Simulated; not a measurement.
Calculated field gradients at the nuclei for NaIO3

The cell is a computed structure from the Materials Project (it need not be an observed phase), atoms as given.

Space group Pnma (No. 62); a = 6.3727, b = 8.0074, c = 5.7129 Å.

```csv
site,Wyckoff,site symmetry,x,y,z
Na,4b,-1,0.0000,0.0000,0.5000
I,4c,.m.,0.0090,0.2500,0.0113
O9,8d,1,0.1648,0.4182,0.1364
O17,4c,.m.,0.0944,0.2500,0.7101
```

One atom of each set is listed.

The numbers come from a DFT calculation (r2SCAN, plane waves and PAW, scalar-relativistic, 500 eV cutoff, Γ-centred 4×3×4 k-points, Fermi–Dirac smearing 0.02 eV).

Conventions: |V_zz| ≥ |V_yy| ≥ |V_xx|, η = (V_xx − V_yy)/V_zz, C_Q = eQV_zz/h. ν_Q = 3|C_Q|/[2I(2I − 1)].

²³Na: I = 3/2, Q = 104.0 mb; 127I: I = 5/2, Q = -688.2 mb; ¹⁷O: I = 5/2, Q = -25.58 mb. Q values from Pyykkö, Mol. Phys. 116, 1328 (2018).

```csv
site,atoms,first shell,C_Q (MHz),η,ν_Q (MHz)
Na,4,6 O at 2.37–2.42 Å,1.68,0.40,0.841
I,4,3 O at 1.80–1.82 Å,902,0.08,135
O9,8,1 I at 1.82 Å; also 2 Na at 2.37–2.42 Å,-8.69,0.10,1.30
O17,4,1 I at 1.80 Å; also 2 Na at 2.41 Å,-8.97,0.12,1.35
```

At O9 and O17 V_zz points along its bond to I (within 3°) in each case. At I V_zz stands upright on the plane through its three neighbours (within 1°).

Without spin–orbit coupling the gradients at and beside I can be off by some per cent, at some sites by more. With these PAW files V_zz is typically within 2 to 3 % of all-electron values, but misses above 10 % occur on I.

Hardware: 1 thread of Intel Xeon Platinum 8375C CPU @ 2.90GHz (Ice Lake) (x86_64; 16 cores open to the job, memory cap 2.5 GiB, no GPU), a shared host with a load of 0.4 a core. Wall time 77 s, CPU time 77 s, peak memory 1.4 GiB.
